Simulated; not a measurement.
# RbO2: further runs on the relaxed cell, part 2 of 2

Aim: for RbO2, relax it again with other functionals.

DFT PBE, scalar-relativistic, plane waves, PAW. Steps at another level of theory say so in their titles or inputs.

## Step 3: The cell under PBE+D3(BJ)

Input file input.yaml:

```yaml
crystal:
  lattice:
    - [-2.0982301459, 2.0982301459, 3.4964799385]
    - [2.0982301459, -2.0982301459, 3.4964799385]
    - [2.0982301459, 2.0982301459, -3.4964799385]
  atoms:
    - { symbol: Rb, position: [0.0, 0.0, 0.0] }
    - { symbol: O, position: [0.4039205356, 0.4039205356, 0.0] }
    - { symbol: O, position: [0.5960794644, 0.5960794644, 0.0] }
basis:
  ecutwfc: 420
kpoints:
  mp_grid: { grid: [14, 14, 14] }
hamiltonian:
  xc: pbe
  dispersion: d3bj
scf:
  occupations: { method: gaussian, width: 0.1 }
output:
  forces: true
  stress: true
  eigenvalues: true
relax:
  adjacent_minimum: "off"
  f_tol: 0.005
  max_steps: 50
  cell: { stress_tol: 0.05 }
```

Started as:

```
> dft run input.yaml --threads 1 --pin off --max-ram 2560MiB --backend cpu --events-out ev --progress --plain --runs-dir out
```

What it wrote:

```text
Warning: RAYON_NUM_THREADS=1 ignored (pool sized by the plan → 1); use --threads N
Engine: dft, aarch64-unknown-linux-gnu
Pseudopotentials: kind: paw
Pseudopotential: Rb, paw, valence charge 9, recommended cutoff 420 eV (normal), Rb.paw
Pseudopotential: O, paw, valence charge 6, recommended cutoff 420 eV (normal), O.paw
Functional definition: PBE
  parameter kappa = 0.804
  parameter beta = 0.06672455060314922
  exchange = pbe_x(kappa = kappa, mu = beta*pi^2/3)
  correlation = pbe_c(beta = beta)
Crystal: 3 atoms, lattice volume = 61.574 Å³
Basis set: ecut = 420 eV, 1215 PW (Γ), exchange–correlation on 64×64×64 points (8 copies of the dense FFT grid, shifted against one another)
Bands: 15, of which v1, the nominal top of the filled ones, is band 11 counted from 1 (10 counted from 0)
Symmetry: 16 space group operations
Space group: I4/mmm (ITA 139), of the structure as read, at distance tolerance 3.9e-5 Å
k-points: 244 of 2744
Non-local potential: Rb, projectors of the file, l = 0: 3, l = 1: 2, l = 2: 2
Non-local potential: O, projectors of the file, l = 0: 2, l = 1: 2, l = 2: 1
PAW form: soft (Blöchl's): semilocal exchange-correlation on the pseudo side does not see the compensation charge
PAW one-centre angular grid: Rb, 110 points (default); XC on 64 Gauss nodes
PAW one-centre angular grid: O, 110 points (default); XC on 64 Gauss nodes
Initial density: superposition of atomic densities (neutral atoms: chi_scale 0, normalization atom), corrected by the library's trained network
Initial wavefunctions: pseudopotential atomic-orbital guess
Functional: x = pbe(κ = 0.804, μ = 0.2195149727645171), c = pbe(β = 0.06672455060314922)
SCF iter   1: F=—  HF=-4400.002076 eV  |F-HF|=—  |Δ(HF+E_count)|=         —  Δρ=3.19e-3  dr2=8.06e-3  ethr=1.77e-3  ⟨swp⟩=6.0  Hψ=23223  notcnv=0
preconditioner: auto → LDOS  [metal: Δε(μ)=0.003 eV  Ē_g=13.250 eV  σ=0.100 eV  W_gap=0.01  n_scr=14 (ndim 8)  ℏωp=19.5 eV  f_vac=0.122  D(μ)=7.72/eV (n_scr^D=128)  β→1.0]
SCF iter   2: F=—  HF=-4400.001104 eV  |F-HF|=—  |Δ(HF+E_count)|=   9.72e-4  Δρ=1.71e-3  dr2=2.08e-3  ethr=3.84e-5  ⟨swp⟩=3.0  Hψ=8760  notcnv=0
SCF iter   3: F=—  HF=-4400.001043 eV  |F-HF|=—  |Δ(HF+E_count)|=   6.13e-5  Δρ=8.85e-4  dr2=5.62e-4  ethr=9.90e-6  ⟨swp⟩=2.8  Hψ=6790  notcnv=0
SCF iter   4: F=—  HF=-4400.000920 eV  |F-HF|=—  |Δ(HF+E_count)|=   1.22e-4  Δρ=1.13e-4  dr2=4.26e-6  ethr=2.67e-6  ⟨swp⟩=2.3  Hψ=5517  notcnv=0
SCF iter   5: F=—  HF=-4400.000889 eV  |F-HF|=—  |Δ(HF+E_count)|=   3.12e-5  Δρ=3.33e-5  dr2=6.12e-7  ethr=2.03e-8  ⟨swp⟩=2.0  Hψ=6258  notcnv=0
SCF iter   6: F=-4400.000889 eV  HF=-4400.000889 eV  |F-HF|=1.71e-8  |Δ(HF+E_count)|=   7.88e-8  Δρ=6.41e-6  dr2=1.63e-8  ethr=4.76e-10  ⟨swp⟩=7.0  Hψ=18971  notcnv=0
SCF 1 converged in 6 iterations: F = -4400.000889 eV  dr2 = 1.63e-8
relax step   1: F+E_penalty+E_count = -4400.00088927 eV  Δ(F+E_penalty+E_count) = +0.000e0 eV  max|allowed force component| = 3.884e-3 eV/Å  Δτ_max = 0.0000 Å  P = -0.875 GPa  Ω = 61.574 Å³  (6 SCF iters, dr2 threshold 1.00e-7 eV, accepted)
Crystal: 3 atoms, lattice volume = 58.970 Å³
Basis set: ecut = 420 eV, 1159 PW (Γ), exchange–correlation on 64×64×64 points (8 copies of the dense FFT grid, shifted against one another)
Initial density: handed on by an earlier stage of this run
Initial wavefunctions: those handed on with the density
iter 1 solved again at ethr=4.15e-5 eV; its pass at ethr=3.10e-3 eV (dr2=8.71e-3 eV) is discarded
SCF iter   1: F=—  HF=-4400.016369 eV  |F-HF|=—  |Δ(HF+E_count)|=         —  Δρ=4.39e-3  dr2=8.69e-3  ethr=4.15e-5  ⟨swp⟩=1.0  Hψ=23507  notcnv=0
preconditioner: auto → LDOS  [metal: Δε(μ)=0.002 eV  Ē_g=13.349 eV  σ=0.100 eV  W_gap=0.01  n_scr=14 (ndim 8)  ℏωp=19.9 eV  f_vac=0.094  D(μ)=7.31/eV (n_scr^D=104)  β→1.0]
SCF iter   2: F=—  HF=-4400.013767 eV  |F-HF|=—  |Δ(HF+E_count)|=   2.60e-3  Δρ=1.68e-3  dr2=1.03e-3  ethr=4.14e-5  ⟨swp⟩=2.6  Hψ=6187  notcnv=0
SCF iter   3: F=—  HF=-4400.013693 eV  |F-HF|=—  |Δ(HF+E_count)|=   7.33e-5  Δρ=6.07e-4  dr2=2.49e-4  ethr=4.88e-6  ⟨swp⟩=2.0  Hψ=5694  notcnv=0
SCF iter   4: F=—  HF=-4400.013652 eV  |F-HF|=—  |Δ(HF+E_count)|=   4.17e-5  Δρ=3.49e-4  dr2=7.89e-5  ethr=1.19e-6  ⟨swp⟩=1.6  Hψ=4365  notcnv=0
SCF iter   5: F=—  HF=-4400.013631 eV  |F-HF|=—  |Δ(HF+E_count)|=   2.03e-5  Δρ=8.33e-5  dr2=4.36e-6  ethr=3.76e-7  ⟨swp⟩=2.0  Hψ=4813  notcnv=0
SCF iter   6: F=-4400.013630 eV  HF=-4400.013630 eV  |F-HF|=2.14e-8  |Δ(HF+E_count)|=   1.06e-6  Δρ=9.65e-6  dr2=6.27e-8  ethr=1.43e-9  ⟨swp⟩=5.0  Hψ=19734  notcnv=0
SCF 2 converged in 6 iterations: F = -4400.013630 eV  dr2 = 6.27e-8
relax step   2: F+E_penalty+E_count = -4400.01363024 eV  Δ(F+E_penalty+E_count) = -1.274e-2 eV  max|allowed force component| = 4.420e-2 eV/Å  Δτ_max = 0.0083 Å  P = +0.128 GPa  Ω = 58.970 Å³  energy of the carried Pulay correction = +6.812e-3 eV  (6 SCF iters, dr2 threshold 3.00e-7 eV, accepted)
Crystal: 3 atoms, lattice volume = 59.398 Å³
iter 1 solved again at ethr=1.00e-6 eV; its pass at ethr=3.10e-3 eV (dr2=2.11e-4 eV) is discarded
SCF iter   1: F=—  HF=-4400.012830 eV  |F-HF|=—  |Δ(HF+E_count)|=         —  Δρ=7.40e-4  dr2=2.46e-4  ethr=1.00e-6  ⟨swp⟩=2.0  Hψ=22032  notcnv=0
preconditioner: auto → LDOS  [metal: Δε(μ)=0.001 eV  Ē_g=13.348 eV  σ=0.100 eV  W_gap=0.01  n_scr=14 (ndim 8)  ℏωp=19.9 eV  f_vac=0.100  D(μ)=7.52/eV (n_scr^D=112)  β→1.0]
SCF iter   2: F=—  HF=-4400.012757 eV  |F-HF|=—  |Δ(HF+E_count)|=   7.22e-5  Δρ=2.54e-4  dr2=2.45e-5  ethr=1.00e-6  ⟨swp⟩=3.0  Hψ=6456  notcnv=0
SCF iter   3: F=—  HF=-4400.012716 eV  |F-HF|=—  |Δ(HF+E_count)|=   4.12e-5  Δρ=1.03e-4  dr2=7.01e-6  ethr=1.16e-7  ⟨swp⟩=2.1  Hψ=5800  notcnv=0
SCF iter   4: F=—  HF=-4400.012716 eV  |F-HF|=—  |Δ(HF+E_count)|=   1.36e-7  Δρ=6.17e-5  dr2=2.34e-6  ethr=3.34e-8  ⟨swp⟩=1.9  Hψ=4688  notcnv=0
SCF iter   5: F=—  HF=-4400.012715 eV  |F-HF|=—  |Δ(HF+E_count)|=   6.16e-7  Δρ=1.50e-5  dr2=1.44e-7  ethr=1.11e-8  ⟨swp⟩=2.0  Hψ=4772  notcnv=0
SCF iter   6: F=-4400.012715 eV  HF=-4400.012715 eV  |F-HF|=1.19e-9  |Δ(HF+E_count)|=   3.85e-8  Δρ=1.86e-6  dr2=2.47e-9  ethr=5.81e-10  ⟨swp⟩=5.2  Hψ=13221  notcnv=0
SCF 3 converged in 6 iterations: F = -4400.012715 eV  dr2 = 2.47e-9
relax step   3: F+E_penalty+E_count = -4400.01271541 eV  Δ(F+E_penalty+E_count) = +9.148e-4 eV  max|allowed force component| = 1.752e-2 eV/Å  Δτ_max = 0.0014 Å  P = -0.029 GPa  Ω = 59.398 Å³  energy of the carried Pulay correction = +5.644e-3 eV  (6 SCF iters, dr2 threshold 1.22e-7 eV, accepted)
Crystal: 3 atoms, lattice volume = 59.382 Å³
iter 1 solved again at ethr=4.40e-9 eV; its pass at ethr=3.10e-3 eV (dr2=9.24e-7 eV) is discarded
SCF iter   1: F=—  HF=-4400.012791 eV  |F-HF|=—  |Δ(HF+E_count)|=         —  Δρ=4.29e-5  dr2=8.54e-7  ethr=4.40e-9  ⟨swp⟩=2.4  Hψ=22449  notcnv=0
preconditioner: auto → LDOS  [metal: Δε(μ)=0.001 eV  Ē_g=13.348 eV  σ=0.100 eV  W_gap=0.01  n_scr=14 (ndim 8)  ℏωp=19.9 eV  f_vac=0.099  D(μ)=7.49/eV (n_scr^D=112)  β→1.0]
SCF iter   2: F=—  HF=-4400.012751 eV  |F-HF|=—  |Δ(HF+E_count)|=   3.99e-5  Δρ=2.67e-5  dr2=2.01e-7  ethr=4.07e-9  ⟨swp⟩=2.0  Hψ=6039  notcnv=0
SCF iter   3: F=-4400.012751 eV  HF=-4400.012751 eV  |F-HF|=1.69e-9  |Δ(HF+E_count)|=   5.97e-8  Δρ=2.50e-6  dr2=4.59e-9  ethr=9.14e-11  ⟨swp⟩=3.0  Hψ=15148  notcnv=0
SCF 4 converged in 3 iterations: F = -4400.012751 eV  dr2 = 4.59e-9
relax step   4: F+E_penalty+E_count = -4400.01275127 eV  Δ(F+E_penalty+E_count) = -3.587e-5 eV  max|allowed force component| = 6.697e-3 eV/Å  Δτ_max = 0.0000 Å  P = -0.010 GPa  Ω = 59.382 Å³  energy of the carried Pulay correction = +5.676e-3 eV  (3 SCF iters, dr2 threshold 1.92e-8 eV, accepted)
Crystal: 3 atoms, lattice volume = 59.377 Å³
iter 1 solved again at ethr=1.57e-9 eV; its pass at ethr=3.10e-3 eV (dr2=3.31e-7 eV) is discarded
SCF iter   1: F=—  HF=-4400.012799 eV  |F-HF|=—  |Δ(HF+E_count)|=         —  Δρ=2.57e-5  dr2=3.07e-7  ethr=1.57e-9  ⟨swp⟩=2.4  Hψ=22427  notcnv=0
preconditioner: auto → LDOS  [metal: Δε(μ)=0.001 eV  Ē_g=13.349 eV  σ=0.100 eV  W_gap=0.01  n_scr=14 (ndim 8)  ℏωp=19.9 eV  f_vac=0.099  D(μ)=7.49/eV (n_scr^D=112)  β→1.0]
SCF iter   2: F=—  HF=-4400.012759 eV  |F-HF|=—  |Δ(HF+E_count)|=   3.97e-5  Δρ=1.52e-5  dr2=6.07e-8  ethr=1.46e-9  ⟨swp⟩=2.0  Hψ=6283  notcnv=0
SCF iter   3: F=-4400.012759 eV  HF=-4400.012759 eV  |F-HF|=1.26e-9  |Δ(HF+E_count)|=   1.05e-8  Δρ=1.93e-6  dr2=2.48e-9  ethr=1.33e-11  ⟨swp⟩=3.0  Hψ=15603  notcnv=0
SCF 5 converged in 3 iterations: F = -4400.012759 eV  dr2 = 2.48e-9
relax step   5: F+E_penalty+E_count = -4400.01275920 eV  Δ(F+E_penalty+E_count) = -7.929e-6 eV  max|allowed force component| = 2.520e-6 eV/Å  Δτ_max = 0.0000 Å  P = -0.000 GPa  Ω = 59.377 Å³  energy of the carried Pulay correction = +5.683e-3 eV  (3 SCF iters, dr2 threshold 2.80e-9 eV, accepted)
Initial wavefunctions: pseudopotential atomic-orbital guess (no wavefunctions were taken with the density)
iter 1 solved again at ethr=2.56e-7 eV; its pass at ethr=3.10e-3 eV (dr2=5.37e-5 eV) is discarded
SCF iter   1: F=—  HF=-4400.008079 eV  |F-HF|=—  |Δ(HF+E_count)|=         —  Δρ=2.22e-4  dr2=4.24e-6  ethr=2.56e-7  ⟨swp⟩=3.2  Hψ=32862  notcnv=0
preconditioner: auto → LDOS  [metal: Δε(μ)=0.001 eV  Ē_g=13.349 eV  σ=0.100 eV  W_gap=0.01  n_scr=14 (ndim 8)  ℏωp=19.9 eV  f_vac=0.098  D(μ)=7.49/eV (n_scr^D=112)  β→1.0]
SCF iter   2: F=—  HF=-4400.008048 eV  |F-HF|=—  |Δ(HF+E_count)|=   3.15e-5  Δρ=5.61e-5  dr2=9.08e-7  ethr=2.02e-8  ⟨swp⟩=2.0  Hψ=6068  notcnv=0
SCF iter   3: F=—  HF=-4400.008047 eV  |F-HF|=—  |Δ(HF+E_count)|=   6.71e-7  Δρ=9.91e-6  dr2=4.52e-8  ethr=4.32e-9  ⟨swp⟩=2.0  Hψ=4810  notcnv=0
SCF iter   4: F=—  HF=-4400.008047 eV  |F-HF|=—  |Δ(HF+E_count)|=   3.26e-9  Δρ=3.63e-6  dr2=8.92e-9  ethr=2.15e-10  ⟨swp⟩=2.3  Hψ=5610  notcnv=0
SCF iter   5: F=—  HF=-4400.008047 eV  |F-HF|=—  |Δ(HF+E_count)|=  9.41e-10  Δρ=1.42e-6  dr2=8.20e-10  ethr=4.25e-11  ⟨swp⟩=2.0  Hψ=4796  notcnv=0
SCF iter   6: F=-4400.008047 eV  HF=-4400.008047 eV  |F-HF|=2.18e-11  |Δ(HF+E_count)|=  1.89e-10  Δρ=1.91e-7  dr2=1.82e-11  ethr=1.00e-12  ⟨swp⟩=5.0  Hψ=20791  notcnv=0
SCF 6 converged in 6 iterations: F = -4400.008047 eV  dr2 = 1.82e-11
relax step   6: F+E_penalty+E_count = -4400.00804710 eV  Δ(F+E_penalty+E_count) = +4.712e-3 eV  max|allowed force component| = 6.469e-4 eV/Å  Δτ_max = 0.0000 Å  P = -0.140 GPa  Ω = 59.377 Å³  stress off target by 1.63e-1 GPa  SCF on the basis re-selected at this cell (its energy is not comparable with the rows above)  (6 SCF iters)
basis re-selected at this cell: Δ(F+E_penalty+E_count) = +4.712e-3 eV, ΔP = -0.140 GPa vs the last step (what re-selecting the basis moved, of the pressure what is left beyond the Pulay correction that the steps carried, after the strain that the cell walked since its last selection, with what the two solves' SCF thresholds leave and, on support functions, any second-order correction that the steps lacked; it is no measure of the basis error at this ecutwfc). This SCF's stress stands 1.63e-1 GPa from its target on what of the cell is left free (relax.cell.stress_tol is 5.00e-2 GPa) and its largest allowed force component is 6.47e-4 eV/Å (relax.f_tol is 5.00e-3 eV/Å): not within both, so this SCF does not close the relaxation
Crystal: 3 atoms, lattice volume = 59.049 Å³
iter 1 solved again at ethr=5.10e-7 eV; its pass at ethr=3.10e-3 eV (dr2=1.07e-4 eV) is discarded
SCF iter   1: F=—  HF=-4400.009192 eV  |F-HF|=—  |Δ(HF+E_count)|=         —  Δρ=4.64e-4  dr2=1.21e-4  ethr=5.10e-7  ⟨swp⟩=2.8  Hψ=22693  notcnv=0
preconditioner: auto → LDOS  [metal: Δε(μ)=0.002 eV  Ē_g=13.359 eV  σ=0.100 eV  W_gap=0.01  n_scr=14 (ndim 8)  ℏωp=19.9 eV  f_vac=0.097  D(μ)=7.44/eV (n_scr^D=112)  β→1.0]
SCF iter   2: F=—  HF=-4400.009156 eV  |F-HF|=—  |Δ(HF+E_count)|=   3.63e-5  Δρ=1.81e-4  dr2=1.26e-5  ethr=5.10e-7  ⟨swp⟩=3.0  Hψ=6405  notcnv=0
SCF iter   3: F=—  HF=-4400.009114 eV  |F-HF|=—  |Δ(HF+E_count)|=   4.16e-5  Δρ=7.34e-5  dr2=3.57e-6  ethr=6.02e-8  ⟨swp⟩=2.1  Hψ=5793  notcnv=0
SCF iter   4: F=—  HF=-4400.009114 eV  |F-HF|=—  |Δ(HF+E_count)|=   5.61e-8  Δρ=4.07e-5  dr2=1.17e-6  ethr=1.70e-8  ⟨swp⟩=1.8  Hψ=4587  notcnv=0
SCF iter   5: F=—  HF=-4400.009114 eV  |F-HF|=—  |Δ(HF+E_count)|=   3.15e-7  Δρ=9.99e-6  dr2=7.03e-8  ethr=5.57e-9  ⟨swp⟩=2.0  Hψ=4805  notcnv=0
SCF iter   6: F=-4400.009114 eV  HF=-4400.009114 eV  |F-HF|=4.60e-10  |Δ(HF+E_count)|=   1.88e-8  Δρ=1.26e-6  dr2=1.19e-9  ethr=3.18e-10  ⟨swp⟩=5.0  Hψ=12320  notcnv=0
SCF 7 converged in 6 iterations: F = -4400.009114 eV  dr2 = 1.19e-9
relax step   7: F+E_penalty+E_count = -4400.00911409 eV  Δ(F+E_penalty+E_count) = -1.067e-3 eV  max|allowed force component| = 1.635e-3 eV/Å  Δτ_max = 0.0007 Å  P = -0.006 GPa  Ω = 59.049 Å³  energy of the carried Pulay correction = +9.065e-4 eV  (6 SCF iters, dr2 threshold 6.67e-8 eV, accepted)
iter 1 solved again at ethr=2.72e-7 eV; its pass at ethr=3.10e-3 eV (dr2=5.70e-5 eV) is discarded
SCF iter   1: F=—  HF=-4400.008280 eV  |F-HF|=—  |Δ(HF+E_count)|=         —  Δρ=3.89e-5  dr2=1.40e-7  ethr=2.72e-7  ⟨swp⟩=3.2  Hψ=32773  notcnv=0
preconditioner: auto → LDOS  [metal: Δε(μ)=0.002 eV  Ē_g=13.361 eV  σ=0.100 eV  W_gap=0.01  n_scr=14 (ndim 8)  ℏωp=19.9 eV  f_vac=0.097  D(μ)=7.46/eV (n_scr^D=112)  β→1.0]
SCF iter   2: F=—  HF=-4400.008242 eV  |F-HF|=—  |Δ(HF+E_count)|=   3.79e-5  Δρ=9.84e-6  dr2=2.70e-8  ethr=6.67e-10  ⟨swp⟩=2.2  Hψ=6413  notcnv=0
SCF iter   3: F=—  HF=-4400.008242 eV  |F-HF|=—  |Δ(HF+E_count)|=   4.34e-9  Δρ=1.49e-6  dr2=7.10e-10  ethr=1.28e-10  ⟨swp⟩=2.0  Hψ=4861  notcnv=0
SCF iter   4: F=—  HF=-4400.008242 eV  |F-HF|=—  |Δ(HF+E_count)|=  2.87e-10  Δρ=5.71e-7  dr2=1.70e-10  ethr=3.38e-12  ⟨swp⟩=2.0  Hψ=5749  notcnv=0
SCF iter   5: F=-4400.008242 eV  HF=-4400.008242 eV  |F-HF|=1.55e-11  |Δ(HF+E_count)|=  1.91e-11  Δρ=2.20e-7  dr2=2.81e-11  ethr=1.00e-12  ⟨swp⟩=5.0  Hψ=18999  notcnv=0
SCF 8 converged in 5 iterations: F = -4400.008242 eV  dr2 = 2.81e-11
relax step   8: F+E_penalty+E_count = -4400.00824209 eV  Δ(F+E_penalty+E_count) = +8.720e-4 eV  max|allowed force component| = 1.633e-3 eV/Å  Δτ_max = 0.0000 Å  P = -0.021 GPa  Ω = 59.049 Å³  stress off target by 2.64e-2 GPa  SCF on the basis re-selected at this cell (its energy is not comparable with the rows above)  (5 SCF iters)
basis re-selected at this cell: Δ(F+E_penalty+E_count) = +8.720e-4 eV, ΔP = -0.015 GPa vs the last step (what re-selecting the basis moved, of the pressure what is left beyond the Pulay correction that the steps carried, after the strain that the cell walked since its last selection, with what the two solves' SCF thresholds leave and, on support functions, any second-order correction that the steps lacked; it is no measure of the basis error at this ecutwfc). This SCF's stress stands 2.64e-2 GPa from its target on what of the cell is left free (relax.cell.stress_tol is 5.00e-2 GPa) and its largest allowed force component is 1.63e-3 eV/Å (relax.f_tol is 5.00e-3 eV/Å): within both
SCF converged after 5 iterations
Free energy (F): -4400.008242 eV
Harris-Foulkes:  -4400.008242 eV  (|F-HF|=1.55e-11)
Internal energy: -4399.970965 eV  (E = F + TS)
E sigma→0 (E₀):  -4399.989604 eV
Entropy (-TS):   -0.037277 eV (-12.426 meV/atom)
Fermi energy:    3.950656 eV
--- Per-component energies (eV) ---
  E_band       = -134.753193
  E_kinetic    = 538.949323
  E_local      = -1405.042250  (includes V_loc(G=0)·N_el)
  E_nonlocal   = 270.064890
  E_hartree    = 445.444779
  E_xc         = -276.865443
  E_vxc        = -323.327562  (∫ρ·V_xc dr)
  E_paw        = -2932.388718  (= ΣΔE_a)
  E_vpaw       = -106.291595  (= ΣTr[D̂ρ^β])
  E_aug_tail   = 0.004609  (compensation charges beyond the density's cutoff)
  E_ewald      = -1039.776996
  E_disp       = -0.361158  (pairwise vdW)
  E_smearing   = -0.037277  (= −TS)
  E_closure    = 0.000000  (closes the sum)
  Σ components = -4400.008242   (vs F -4400.008242, Δ=0.00e0)
--- Forces (eV/Å), atoms counted from 1 ---
  atom   1  Rb    -0.00000000     0.00000000     0.00000000
  atom   2  O     -0.00000000    -0.00000000     0.00163285
  atom   3  O      0.00000000     0.00000000    -0.00163285
  max |Σ_I F_I| component: 8.67e-19 eV/Å
--- Stress (GPa, compression-positive) ---
       -0.026384       0.000000       0.000000
        0.000000      -0.026384       0.000000
        0.000000       0.000000      -0.009184
  P = ⅓ Tr σ = -0.0207 GPa (-0.207 kbar)
--- Band table (eV; the first three rows and the last of 244) ---
  k-point 0: bands = ["-21.7501", "-19.0777", "-10.0691", "-5.7250", "-5.7250", "-5.6373", "-2.6546", "-0.9011", "-0.9011", "3.5612", "3.5612", "8.2197", "10.4151", "11.2797", "12.7204"]
  k-point 1: bands = ["-21.7436", "-19.0836", "-10.0756", "-5.7415", "-5.7139", "-5.6377", "-2.6410", "-0.9843", "-0.8998", "3.5363", "3.6035", "8.3850", "10.5621", "11.2632", "12.6272"]
  k-point 2: bands = ["-21.7259", "-19.0983", "-10.0943", "-5.7876", "-5.7050", "-5.6366", "-2.6003", "-1.1659", "-0.8945", "3.4668", "3.7145", "8.8243", "10.9906", "11.2149", "12.1367"]
  k-point 243: bands = ["-21.6827", "-19.1090", "-10.4584", "-5.8686", "-5.8686", "-5.5393", "-2.1905", "-0.9213", "-0.9213", "4.1252", "4.1252", "8.9925", "9.9052", "10.2596", "12.9710"]
--- Relaxed structure (6 steps of the walk, 6 accepted, 2 SCFs on fresh bases) ---
  F+E_penalty+E_count = -4400.00824209 eV   max|allowed force component| = 1.633e-3 eV/Å   (the final SCF, on the basis selected at the relaxed cell)
  cell:  # Å, volume = 59.0491 Å³
    - [-2.067346818916292, 2.067346818916292, 3.4540318948993836]
    - [2.067346818916292, -2.067346818916292, 3.4540318948993836]
    - [2.067346818916292, 2.067346818916292, -3.4540318948993836]
  atoms:
    - { symbol: Rb, position: [1.0295754842440364e-20, 1.0295754842440352e-20, 3.4659647471454383e-36] }
    - { symbol: O, position: [0.40284012403524116, 0.40284012403524116, -1.2715850209802094e-35] }
    - { symbol: O, position: [0.597159875964759, 0.597159875964759, -3.714979119008089e-35] }
```

Wall time 2.6 min (1 thread of Arm Neoverse N1, shared host); peak memory 0.49 GiB.

The steps of the relaxation:

```
step  energy from step 1 (eV/cell)  largest force component (eV/Å)  pressure (GPa)  volume (Å³)
   1                        0.0000                          0.0039           -0.88        61.57
   2                       -0.0127                          0.0442            0.13        58.97
   3                       -0.0118                          0.0175           -0.03        59.40
   4                       -0.0119                          0.0067           -0.01        59.38
   5                       -0.0119                          0.0000            0.00        59.38
   6                       -0.0072                          0.0006           -0.14        59.38
   7                       -0.0082                          0.0016           -0.01        59.05
   8                       -0.0074                          0.0016           -0.02        59.05
```

Step 1 is the start. Steps 6, 8 each repeat the geometry before them on a plane-wave basis chosen anew, so the energy can jump there without any move. The walk judges its steps with a correction for the finite basis (Pulay term) that this column leaves out, so accepted steps can climb here and lower ones be refused.

Lengths and angles in the start's conventional setting:

|  | before | after | change |
| --- | --- | --- | --- |
| a (Å) | 4.196 | 4.135 | -1.5 % |
| b (Å) | 4.196 | 4.135 | -1.5 % |
| c (Å) | 6.993 | 6.908 | -1.2 % |
| volume (Å³/atom) | 20.52 | 19.68 | -4.1 % |
| shortest distance (Å) | 1.344 | 1.342 | -0.1 % |
| space group (0.01 Å) | I4/mmm | I4/mmm | same |

The run keeps the 16 symmetry operations of the start, so it could not have lowered the symmetry.

## Step 4: One structure, several functionals

Lengths are those of the vectors of the cell that was run.

```
functional  a (Å)  b (Å)  c (Å)  volume (Å³/atom)  against the listed cell  gap on the mesh (eV)
       PBE  4.586  4.586  4.586             20.52                   -3.3 %                  0.00
       LDA  4.330  4.330  4.330             17.21                  -18.9 %                  0.00
PBE+D3(BJ)  4.525  4.525  4.525             19.68                   -7.3 %                  0.00
```

## Step 5: What this shows

This closing draws on all 2 parts.

The volumes rise in the order LDA, PBE+D3(BJ), PBE, over 19.3 %. PBE comes nearest to the reported cell (-3.3 %). With holes in the anion's p shell and no spin polarisation, a magnetic state may well lie lower, so these values are doubtful.
